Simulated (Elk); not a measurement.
**TePb: equation of state with PBEsol**

TePb:

```
CELL_PARAMETERS angstrom
0.00000 3.23100 3.23100
3.23100 0.00000 3.23100
3.23100 3.23100 0.00000
ATOMIC_POSITIONS crystal
Pb 0.00000 0.00000 0.00000
Te 0.50000 0.50000 0.50000
```

| Quantity | Value |
| --- | --- |
| Program | Elk 11.2.3 (patched build) |
| Task | equation of state |
| Functional | PBEsol |
| Potentials or basis | APW+lo converged |
| rgkmax | 10 |
| k mesh | 7 × 7 × 7 |
| Occupations | fermi-dirac, width 0.05 eV |
| Spin | no spin polarisation |

```json
{"Equilibrium volume": "33.45 Å³/atom", "Bulk modulus": "45 GPa", "Pressure derivative of the bulk modulus": "4.2"}
```

Energy against volume, from the lowest point:
| volume (Å³/atom) | energy (meV/atom) |
| --- | --- |
| 31.706 | 13.51 |
| 32.380 | 4.69 |
| 33.055 | 0.27 |
| 33.730 | 0.00 |
| 34.404 | 3.32 |
| 35.079 | 9.85 |
| 35.753 | 19.41 |

All runs of the series together: 4.2 min on 2 threads of Arm Neoverse V1 (shared host).

 The run has no spin-orbit coupling, so splittings on Pb, Te are missing.
